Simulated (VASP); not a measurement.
Write the native input for VASP 6.6.1 that does the following.

| Property | Result |
| --- | --- |
| Task | single point |
| Functional | RPBE |
| Potentials or basis | VASP PAW PBE potentials, release 64 (Ni_pv, Mg_pv, C) |
| Cutoff | 520 eV |
| k mesh | 7 × 7 × 7 |
| Occupations | gaussian, width 0.02 eV |
| Spin | collinear spin, ferromagnetic start |
| Starting moments | [1.0, 1.0, 1.0, 0.0, 0.0] μB |
| Further INCAR settings | ALGO = Fast; EDIFF = 1e-07; NBANDS = 42 |

The structure of MgNi3C lies in POSCAR:

```
MgNi3C
3.8089
    1.000000000000      0.000000000000      0.000000000000
    0.000000000000      1.000000000000      0.000000000000
    0.000000000000      0.000000000000      1.000000000000
Ni Mg C
3 1 1
Direct
    0.5000000000      0.5000000000      0.0000000000
    0.5000000000      0.0000000000      0.5000000000
    0.0000000000      0.5000000000      0.5000000000
    0.0000000000      0.0000000000      0.0000000000
    0.5000000000      0.5000000000      0.5000000000
```

These files were run (other wordings do the same):

INCAR

```
SYSTEM = MgNi3C
PREC = Accurate ; ENCUT = 520
EDIFF = 1E-7 ; ISMEAR = 0
SIGMA = 0.02 ; LREAL = .FALSE.
LASPH = .TRUE. ; NELM = 150
ALGO = Fast ; ISIF = 2
LWAVE = .FALSE. ; LCHARG = .TRUE.
ISPIN = 2 ; MAGMOM = 1 1 1 0 0
LORBIT = 11 ; LMAXMIX = 4
GGA = RP ; LELF = .TRUE.
LVHAR = .TRUE. ; NBANDS = 42
```

KPOINTS

```
regular mesh
0
G
  7 7 7
  0 0 0
```

Potentials or basis: VASP PAW PBE potentials, release 64 (Ni_pv, Mg_pv, C).

Command:

```bash
$ cat potpaw_PBE.64/Ni_pv/POTCAR potpaw_PBE.64/Mg_pv/POTCAR potpaw_PBE.64/C/POTCAR > POTCAR
$ mpirun -np 1 vasp_std > vasp.out
```

Results of the run:

```json
{
  "Pressure": "4.2 GPa",
  "Band gap on the k mesh": "none (metal or under the smearing width)",
  "Net moment": "0.00 μB per cell",
  "Valence electrons inside the program's atomic spheres": "Ni 14.61; Mg 6.33; C 2.40"
}
```

Caveat: the PAW data sets were made with another functional, which shifts forces and pressure a little.

It took 73 s on 1 thread of AMD EPYC 9R45 (Zen 5), with other jobs on the host, peak memory 0.18 GiB.
